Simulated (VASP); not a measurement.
# HgSe (F-43m) in VASP: settings compared

Aim: see how the results for HgSe move with the level of theory and the settings. Levels: PBE, TPSS, revTPSS, MS2. Tasks: band structure.

All numbers are computed with VASP 6.6.1; they aren't measurements. Logs are shortened: lines on timing, memory, paths and dates and some standing lists are left out, and cuts for length are marked.

**1. The crystal as given**

Symmetry: F-43m, No. 216, cubic system. The conventional cell has a = 6.078 Å, b = 6.078 Å, c = 6.078 Å, α = 90.00°, β = 90.00°, γ = 90.00°. Hg (site symmetry -43m) has 4 Se at 2.63 Å as nearest neighbours. Around Se (site symmetry -43m) lie 4 Hg at 2.63 Å.

**2. Band structure, PBE**

INCAR

```
PREC     = Accurate       # precision mode
ENCUT    = 520            # plane-wave cutoff, eV
EDIFF    = 1E-6           # SCF threshold, eV
ISMEAR   = -1             # smearing method
SIGMA    = 0.05           # smearing width, eV
LREAL    = F              # projectors in reciprocal space
LASPH    = T              # aspherical terms in the spheres
NELM     = 80             # most SCF steps
ALGO     = Normal         # electronic algorithm
ISIF     = 2              # what is computed and relaxed
LWAVE    = F              # write WAVECAR
LCHARG   = F              # write CHGCAR
GGA      = PE             # functional
NBANDS   = 16             # bands
```

KPOINTS

```
Automatic mesh
0
Gamma
  8 8 8
```

POSCAR

```
HgSe
1.0
    0.0000000000      3.0390000000      3.0390000000
    3.0390000000      0.0000000000      3.0390000000
    3.0390000000      3.0390000000      0.0000000000
Hg Se
1 1
Direct
    0.0000000000      0.0000000000      0.0000000000
    0.7500000000      0.7500000000      0.7500000000
```

KPOINTS_OPT

```
path GXWKGLUWLK,UX
20
line-mode
reciprocal
 0.0000000000  0.0000000000  0.0000000000  G
 0.5000000000  0.0000000000  0.5000000000  X

 0.5000000000  0.0000000000  0.5000000000  X
 0.5000000000  0.2500000000  0.7500000000  W

 0.5000000000  0.2500000000  0.7500000000  W
 0.3750000000  0.3750000000  0.7500000000  K

 0.3750000000  0.3750000000  0.7500000000  K
 0.0000000000  0.0000000000  0.0000000000  G

 0.0000000000  0.0000000000  0.0000000000  G
 0.5000000000  0.5000000000  0.5000000000  L

 0.5000000000  0.5000000000  0.5000000000  L
 0.6250000000  0.2500000000  0.6250000000  U

 0.6250000000  0.2500000000  0.6250000000  U
 0.5000000000  0.2500000000  0.7500000000  W

 0.5000000000  0.2500000000  0.7500000000  W
 0.5000000000  0.5000000000  0.5000000000  L

 0.5000000000  0.5000000000  0.5000000000  L
 0.3750000000  0.3750000000  0.7500000000  K

 0.6250000000  0.2500000000  0.6250000000  U
 0.5000000000  0.0000000000  0.5000000000  X
```

Potentials or basis: VASP PAW PBE potentials, release 54 (Hg, Se).

On the command line:

```sh
$ cat potpaw_PBE.54/Hg/POTCAR potpaw_PBE.54/Se/POTCAR > POTCAR
$ mpirun -np 1 vasp_std > vasp.out
```

OUTCAR:

```text
PREC = Accurate
   ENCUT = 520
   EDIFF = 1E-6
   ISMEAR = -1
   LREAL = F
   LASPH = T
   NELM = 80
   ISIF = 2
   GGA = PE

 ion  position               nearest neighbor table
   1  0.000  0.000  0.000-   2 2.63   2 2.63   2 2.63   2 2.63
   2  0.750  0.750  0.750-   1 2.63   1 2.63   1 2.63   1 2.63

  LATTYP: Found a face centered cubic cell.
 ALAT       =     6.0780000000

  Lattice vectors:

 A1 = (   0.0000000000,   3.0390000000,   3.0390000000)
 A2 = (   3.0390000000,   0.0000000000,   3.0390000000)
 A3 = (   3.0390000000,   3.0390000000,   0.0000000000)

Analysis of symmetry for initial positions (statically):
=====================================================================
 Subroutine PRICEL returns:
 Original cell was already a primitive cell.

 Routine SETGRP: Setting up the symmetry group for a
 face centered cubic supercell.

 Subroutine GETGRP returns: Found 24 space group operations
 (whereof 24 operations were pure point group operations)
 out of a pool of 48 trial point group operations.

The static configuration has the point symmetry T_d .

Analysis of symmetry for dynamics (positions and initial velocities):
=====================================================================
 Subroutine PRICEL returns:
 Original cell was already a primitive cell.

 Routine SETGRP: Setting up the symmetry group for a
 face centered cubic supercell.

 Subroutine GETGRP returns: Found 24 space group operations
 (whereof 24 operations were pure point group operations)
 out of a pool of 48 trial point group operations.

The dynamic configuration has the point symmetry T_d .

 Subroutine INISYM returns: Found 24 space group operations
 (whereof 24 operations are pure point group operations),
 and found     1 'primitive' translations

----------------------------------------------------------------------------------------

                                     Primitive cell

  volume of cell :      56.1335

  direct lattice vectors                    reciprocal lattice vectors
     0.000000000  3.039000000  3.039000000    -0.164527805  0.164527805  0.164527805
     3.039000000  0.000000000  3.039000000     0.164527805 -0.164527805  0.164527805
     3.039000000  3.039000000  0.000000000     0.164527805  0.164527805 -0.164527805

  length of vectors
     4.297795016  4.297795016  4.297795016     0.284970518  0.284970518  0.284970518

  position of ions in fractional coordinates (direct lattice)
     0.000000000  0.000000000  0.000000000
     0.750000000  0.750000000  0.750000000

  ion indices of the primitive-cell ions
   primitive index   ion index
                 1           1
                 2           2

----------------------------------------------------------------------------------------

 KPOINTS: Automatic mesh

Automatic generation of k-mesh.
 Grid dimensions read from file:
 generate k-points for:    8    8    8

 Generating k-lattice:

  Cartesian coordinates                     Fractional coordinates (reciprocal lattice)
    -0.020565976  0.020565976  0.020565976     0.125000000  0.000000000  0.000000000
     0.020565976 -0.020565976  0.020565976     0.000000000  0.125000000  0.000000000
     0.020565976  0.020565976 -0.020565976     0.000000000  0.000000000  0.125000000

  Length of vectors
     0.035621315  0.035621315  0.035621315

  Shift w.r.t. Gamma in fractional coordinates (k-lattice)
     0.000000000  0.000000000  0.000000000

 Subroutine IBZKPT returns following result:
 ===========================================

 Found     29 irreducible k-points:

 Following reciprocal coordinates:
            Coordinates               Weight
  0.000000  0.000000  0.000000      1.000000
  0.125000  0.000000  0.000000      8.000000
  0.250000  0.000000  0.000000      8.000000
  0.375000  0.000000  0.000000      8.000000
  0.500000  0.000000  0.000000      4.000000
  0.125000  0.125000  0.000000      6.000000
[... 16 lines left out ...]
  0.500000  0.250000  0.125000     48.000000
 -0.375000  0.250000  0.125000     24.000000
 [... further k-points ...]
   k-points           NKPTS =     29   k-points in BZ     NKDIM =     29   number of bands    NBANDS=     16
   number of dos      NEDOS =    301   number of ions     NIONS =      2
   total plane-waves  NPLWV =  32768
   dimension x,y,z NGX =    32 NGY =   32 NGZ =   32
   dimension x,y,z NGXF=    64 NGYF=   64 NGZF=   64
   ions per type =               1   1
   NGX,Y,Z   is equivalent  to a cutoff of  12.38, 12.38, 12.38 a.u.
   NGXF,Y,Z  is equivalent  to a cutoff of  24.76, 24.76, 24.76 a.u.
 SYSTEM =  unknown system
   PREC   = accura    normal or accurate (medium, high low for compatibility)
   ISTART =      0    job   : 0-new  1-cont  2-samecut
   ICHARG =      2    charge: 1-file 2-atom 10-const
   ISPIN  =      1    spin polarized calculation?
   LNONCOLLINEAR =      F non collinear calculations
   LSORBIT =      F    spin-orbit coupling
   LASPH  =      T    aspherical Exc in radial PAW
   ENCUT  =  520.0 eV  38.22 Ry    6.18 a.u.   7.99  7.99  7.99*2*pi/ulx,y,z
   NELM   =     80;   NELMIN=  2; NELMDL= -5     # of ELM steps
   EDIFF  = 0.1E-05   stopping-criterion for ELM
   LREAL  =      F    real-space projection
   EDIFFG = 0.1E-04   stopping-criterion for IOM
   NSW    =      0    number of steps for IOM
   IBRION =     -1    ionic relax: 0-MD 1-quasi-New 2-CG
   NFREE  =      0    steps in history (QN), initial steepest desc. (CG)
   ISIF   =      2    stress and relaxation
   ISYM   =      2    0-nonsym 1-usesym 2-fastsym
   POTIM  = 0.5000    time-step for ionic-motion
   TEBEG  =    0.0;   TEEND  =   0.0 temperature during run
   PSTRESS=    0.0 pullay stress
   NELECT =      18.0000    total number of electrons
   NUPDOWN=      -1.0000    fix difference up-down
   EMIN   =  10.00;   EMAX   =-10.00  energy-range for DOS
   EFERMI =   0.00;   METHOD = LEGACY
   ISMEAR =    -1;   SIGMA  =   0.05  broadening in eV -4-tet -1-fermi 0-gaus
   EFERMI_NEDOS =   21; number of points for ismear=-14 and -15
   IALGO  =     38    algorithm
   IMIX   =      4    mixing-type and parameters
     AMIX     =   0.40;   BMIX     =  1.00
     AMIX_MAG =   1.60;   BMIX_MAG =  1.00
  volume/ion in A,a.u.               =      28.07       189.40
  Fermi-wavevector in a.u.,A,eV,Ry     =   1.120534  2.117502 17.083421  1.255596
  Thomas-Fermi vector in A             =   2.257181
   LORBIT       =      0    0 simple, 1 ext, 2 COOP (PROOUT), +10 PAW based schemes
   GGA     = PE    functional components
   LHFCALC =     F    Hartree Fock is set to
   AEXX    =    0.0000 exact exchange contribution
   IVDW    =     0    specifies the selected vdW correction
   LEPSILON=     F    determine dielectric tensor
   LRPA    =     F    only Hartree local field effects (RPA)
 non-spin polarized calculation
  energy-cutoff  :      520.00
  volume of cell :       56.13
 maximum number of plane-waves:      1540
   NGX = 15   NGY = 15   NGZ = 15

 number of electron      18.0000004 magnetization

 Free energy of the ion-electron system (eV)
  ---------------------------------------------------
  ext. energy  EPLUGINS =         0.00000000
  ---------------------------------------------------
  free energy    TOTEN  =        -4.00885637 eV

  energy without entropy =       -4.00825662  energy(sigma->0) =       -4.00855650

 E-fermi :   1.8252     XC(G=0):  -9.0577

 val. band max:        1.7703164247   @ k =   0.0000   0.0000   0.0000
 cond. band min:       2.3906868803   @ k =   0.1250   0.0000   0.0000
 fundamental gap:      0.6203704556
 Fermi energy:         1.8251650397

 k-point     1 :       0.0000    0.0000    0.0000
  band No.  band energies     occupation
      1     -11.7114      2.00000
      2      -5.4162      2.00000
      3      -5.4162      2.00000
      4      -5.4162      2.00000
      5      -4.6685      2.00000
      6      -4.6685      2.00000
[... 8 lines left out ...]
     15      13.0877      0.00000
     16      13.0877      0.00000

 k-point     2 :       0.1250    0.0000    0.0000
  band No.  band energies     occupation
      1     -11.6446      2.00000
      2      -5.3878      2.00000
      3      -5.3856      2.00000
      4      -5.3856      2.00000
      5      -4.6709      2.00000
      6      -4.6709      2.00000
[... 8 lines left out ...]
     15      12.2283      0.00000
     16      12.2283      0.00000

 k-point     3 :       0.2500    0.0000    0.0000
  band No.  band energies     occupation
      1     -11.4785      2.00000
      2      -5.3175      2.00000
      3      -5.3175      2.00000
      4      -5.2448      2.00000
      5      -4.6655      2.00000
      6      -4.6655      2.00000
[... 8 lines left out ...]
     15      11.9323      0.00000
     16      11.9323      0.00000

 k-point     4 :       0.3750    0.0000    0.0000
  band No.  band energies     occupation
      1     -11.3052      2.00000
      2      -5.2621      2.00000
      3      -5.2621      2.00000
      4      -4.8636      2.00000
      5      -4.6392      2.00000
      6      -4.6392      2.00000
[... 8 lines left out ...]
     15      12.6588      0.00000
     16      12.6588      0.00000

 k-point     5 :       0.5000    0.0000    0.0000
  band No.  band energies     occupation
      1     -11.2313      2.00000
      2      -5.2440      2.00000
      3      -5.2440      2.00000
      4      -4.6206      2.00000
      5      -4.6206      2.00000
      6      -4.3429      2.00000
[... 8 lines left out ...]
     15      13.6032      0.00000
     16      13.6032      0.00000

 k-point     6 :       0.1250    0.1250    0.0000
  band No.  band energies     occupation
      1     -11.6223      2.00000
      2      -5.4162      2.00000
      3      -5.3561      2.00000
      4      -5.3561      2.00000
      5      -4.6926      2.00000
      6      -4.6521      2.00000
[... 8 lines left out ...]
     15      11.7761      0.00000
     16      13.1336      0.00000
[... 267 lines left out ...]
 k-point    21 :       0.5000    0.5000    0.0000
  band No.  band energies     occupation
      1     -11.0696      2.00000
      2      -5.2591      2.00000
      3      -4.9062      2.00000
      4      -4.9062      2.00000
      5      -4.5552      2.00000
      6      -4.2977      2.00000
[... 8 lines left out ...]
     15      13.4955      0.00000
     16      14.8665      0.00000

 k-point    22 :       0.3750    0.2500    0.1250
  band No.  band energies     occupation
      1     -11.3521      2.00000
      2      -5.3000      2.00000
      3      -5.2081      2.00000
      4      -5.1356      2.00000
      5      -4.6976      2.00000
      6      -4.6103      2.00000
[... 8 lines left out ...]
     15      13.1898      0.00000
     16      13.9190      0.00000

 k-point    23 :       0.5000    0.2500    0.1250
  band No.  band energies     occupation
      1     -11.2114      2.00000
      2      -5.2122      2.00000
      3      -5.1602      2.00000
      4      -4.8833      2.00000
      5      -4.6350      2.00000
      6      -4.5451      2.00000
[... 8 lines left out ...]
     15      13.4632      0.00000
     16      13.9911      0.00000

 k-point    24 :      -0.3750    0.2500    0.1250
  band No.  band energies     occupation
      1     -11.1520      2.00000
      2      -5.1933      2.00000
      3      -5.1356      2.00000
      4      -4.7215      2.00000
      5      -4.6491      2.00000
      6      -4.2757      2.00000
[... 8 lines left out ...]
     15      13.1914      0.00000
     16      14.0479      0.00000

 [... further k-points ...]
[... 5 lines left out ...]
  --------------------------------------------------------------------------------------
  -------------------------------------------------------------------------------------
  Total        1.7599872      1.7599872      1.7599872     -0.0000000      0.0000000      0.0000000
  in kB       50.2340278     50.2340278     50.2340278     -0.0000000      0.0000000      0.0000000
  external PRESSURE =      50.2340278 kB  Pullay stress =       0.0000000 kB

 VOLUME and BASIS-vectors are now :
 -----------------------------------------------------------------------------
  energy-cutoff  :      520.00
  volume of cell :       56.13
      direct lattice vectors                 reciprocal lattice vectors
     0.000000000  3.039000000  3.039000000    -0.164527805  0.164527805  0.164527805
     3.039000000  0.000000000  3.039000000     0.164527805 -0.164527805  0.164527805
     3.039000000  3.039000000  0.000000000     0.164527805  0.164527805 -0.164527805

 POSITION                                       TOTAL-FORCE (eV/Angst)
 -----------------------------------------------------------------------------------
      0.00000      0.00000      0.00000         0.000000      0.000000     -0.000000
      4.55850      4.55850      4.55850        -0.000000     -0.000000      0.000000
 -----------------------------------------------------------------------------------
    total drift:                                0.000000      0.000000      0.000000

  FREE ENERGIE OF THE ION-ELECTRON SYSTEM (eV)
  ---------------------------------------------------
  free  energy   TOTEN  =        -4.0088563721 eV

  energy  without entropy=       -4.0082566228  energy(sigma->0) =       -4.00855650
```

It took 29 s on 1 thread of Intel Xeon 6975P-C (Granite Rapids), shared host; peak memory 0.19 GiB.

Results:

| Quantity | Value |
| --- | --- |
| Free energy | -4.0089 eV |
| Pressure | 5.0 GPa |
| Band gap along the path | none (metal or under the smearing width) |

Levels at the corners of the path, in eV from the Fermi level:
```tsv
point	band 5	band 6	band 7	band 8	band 9	band 10	band 11	band 12	band 13	band 14
Γ	-6.49	-6.49	-0.99	-0.05	-0.05	-0.05	5.43	5.43	5.43	8.46
X	-6.38	-6.12	-5.16	-2.37	-2.37	2.73	2.94	8.44	9.81	9.81
X	-6.38	-6.12	-5.16	-2.37	-2.37	2.73	2.94	8.44	9.81	9.81
W	-6.55	-5.87	-5.37	-2.81	-2.49	3.58	5.08	6.05	7.42	10.17
W	-6.55	-5.87	-5.37	-2.81	-2.49	3.58	5.08	6.05	7.42	10.17
K	-6.44	-5.96	-5.32	-2.96	-1.95	2.88	4.44	7.92	8.19	8.36
K	-6.44	-5.96	-5.32	-2.96	-1.95	2.88	4.44	7.92	8.19	8.36
Γ	-6.49	-6.49	-0.99	-0.05	-0.05	-0.05	5.43	5.43	5.43	8.46
Γ	-6.49	-6.49	-0.99	-0.05	-0.05	-0.05	5.43	5.43	5.43	8.46
L	-6.45	-6.17	-5.59	-1.03	-1.03	1.06	6.20	6.20	6.97	9.20
L	-6.45	-6.17	-5.59	-1.03	-1.03	1.06	6.20	6.20	6.97	9.20
U	-6.44	-5.96	-5.32	-2.96	-1.95	2.88	4.44	7.92	8.19	8.36
U	-6.44	-5.96	-5.32	-2.96	-1.95	2.88	4.44	7.92	8.19	8.36
W	-6.55	-5.87	-5.37	-2.81	-2.49	3.58	5.08	6.05	7.42	10.17
W	-6.55	-5.87	-5.37	-2.81	-2.49	3.58	5.08	6.05	7.42	10.17
L	-6.45	-6.17	-5.59	-1.03	-1.03	1.06	6.20	6.20	6.97	9.20
L	-6.45	-6.17	-5.59	-1.03	-1.03	1.06	6.20	6.20	6.97	9.20
K	-6.44	-5.96	-5.32	-2.96	-1.95	2.88	4.44	7.92	8.19	8.36
U	-6.44	-5.96	-5.32	-2.96	-1.95	2.88	4.44	7.92	8.19	8.36
X	-6.38	-6.12	-5.16	-2.37	-2.37	2.73	2.94	8.44	9.81	9.81
```

Caveat: spin-orbit coupling is left out, which moves the levels of the heavy elements.

**3. Band structure, PBE**

POSCAR is that of step 2.

INCAR.step1

```
SYSTEM = HgSe
PREC = Accurate ; ENCUT = 500
EDIFF = 1E-7 ; ISMEAR = -1
SIGMA = 0.05 ; LREAL = .False.
LASPH = .True. ; NELM = 60
ALGO = Normal ; ISIF = 2
LWAVE = .False. ; LCHARG = .True.
GGA = PE
```

KPOINTS.step1

```
Automatic mesh
0
Gamma
  8 8 8
  0 0 0
```

INCAR.step2

```
SYSTEM = HgSe
PREC = Accurate ; ENCUT = 500
EDIFF = 1E-7 ; ISMEAR = 0
SIGMA = 0.05 ; LREAL = .False.
LASPH = .True. ; NELM = 60
ALGO = Normal ; ISIF = 2
LWAVE = .False. ; LCHARG = .False.
GGA = PE ; ICHARG = 11
```

KPOINTS.step2

```
path GXWKGLUWLK,UX
10
line-mode
reciprocal
 0.0000000000  0.0000000000  0.0000000000  G
 0.5000000000  0.0000000000  0.5000000000  X

 0.5000000000  0.0000000000  0.5000000000  X
 0.5000000000  0.2500000000  0.7500000000  W

 0.5000000000  0.2500000000  0.7500000000  W
 0.3750000000  0.3750000000  0.7500000000  K

 0.3750000000  0.3750000000  0.7500000000  K
 0.0000000000  0.0000000000  0.0000000000  G

 0.0000000000  0.0000000000  0.0000000000  G
 0.5000000000  0.5000000000  0.5000000000  L

 0.5000000000  0.5000000000  0.5000000000  L
 0.6250000000  0.2500000000  0.6250000000  U

 0.6250000000  0.2500000000  0.6250000000  U
 0.5000000000  0.2500000000  0.7500000000  W

 0.5000000000  0.2500000000  0.7500000000  W
 0.5000000000  0.5000000000  0.5000000000  L

 0.5000000000  0.5000000000  0.5000000000  L
 0.3750000000  0.3750000000  0.7500000000  K

 0.6250000000  0.2500000000  0.6250000000  U
 0.5000000000  0.0000000000  0.5000000000  X
```

Potentials or basis: VASP PAW PBE potentials, release 54 (Hg, Se).

On the command line:

```sh
$ cat potpaw_PBE.54/Hg/POTCAR potpaw_PBE.54/Se/POTCAR > POTCAR
$ cp INCAR.step1 INCAR
$ cp KPOINTS.step1 KPOINTS
$ mpirun -np 1 vasp_std > vasp.out
$ cp INCAR.step2 INCAR
$ cp KPOINTS.step2 KPOINTS
$ mpirun -np 1 vasp_std > vasp.out
```

Wall time 19 s (1 thread of Intel Xeon 6975P-C (Granite Rapids), shared host); peak memory 0.22 GiB.

Results (log left out):

| Item | Value |
| --- | --- |
| Band gap along the path | none (metal or under the smearing width) |

Levels at the corners of the path, in eV from the Fermi level:
| point | band 7 | band 8 | band 9 | band 10 | band 11 | band 12 |
| --- | --- | --- | --- | --- | --- | --- |
| Γ | -0.99 | -0.06 | -0.06 | -0.06 | 5.43 | 5.43 |
| X | -5.16 | -2.37 | -2.37 | 2.73 | 2.94 | 8.44 |
| X | -5.16 | -2.37 | -2.37 | 2.73 | 2.94 | 8.44 |
| W | -5.37 | -2.81 | -2.49 | 3.58 | 5.08 | 6.05 |
| W | -5.37 | -2.81 | -2.49 | 3.58 | 5.08 | 6.05 |
| K | -5.32 | -2.96 | -1.95 | 2.88 | 4.44 | 7.92 |
| K | -5.32 | -2.96 | -1.95 | 2.88 | 4.44 | 7.92 |
| Γ | -0.99 | -0.06 | -0.06 | -0.06 | 5.43 | 5.43 |
| Γ | -0.99 | -0.06 | -0.06 | -0.06 | 5.43 | 5.43 |
| L | -5.59 | -1.03 | -1.03 | 1.06 | 6.20 | 6.20 |
| L | -5.59 | -1.03 | -1.03 | 1.06 | 6.20 | 6.20 |
| U | -5.32 | -2.96 | -1.95 | 2.88 | 4.44 | 7.92 |
| U | -5.32 | -2.96 | -1.95 | 2.88 | 4.44 | 7.92 |
| W | -5.37 | -2.81 | -2.49 | 3.58 | 5.08 | 6.05 |
| W | -5.37 | -2.81 | -2.49 | 3.58 | 5.08 | 6.05 |
| L | -5.59 | -1.03 | -1.03 | 1.06 | 6.20 | 6.20 |
| L | -5.59 | -1.03 | -1.03 | 1.06 | 6.20 | 6.20 |
| K | -5.32 | -2.96 | -1.95 | 2.88 | 4.44 | 7.92 |
| U | -5.32 | -2.96 | -1.95 | 2.88 | 4.44 | 7.92 |
| X | -5.16 | -2.37 | -2.37 | 2.73 | 2.94 | 8.44 |

Caveat: the log is that of the step along the path at fixed density, whose energy, stress, charges and moments have no meaning; spin-orbit coupling is left out, which moves the levels of the heavy elements.

(Continued in part 2 of 2.)
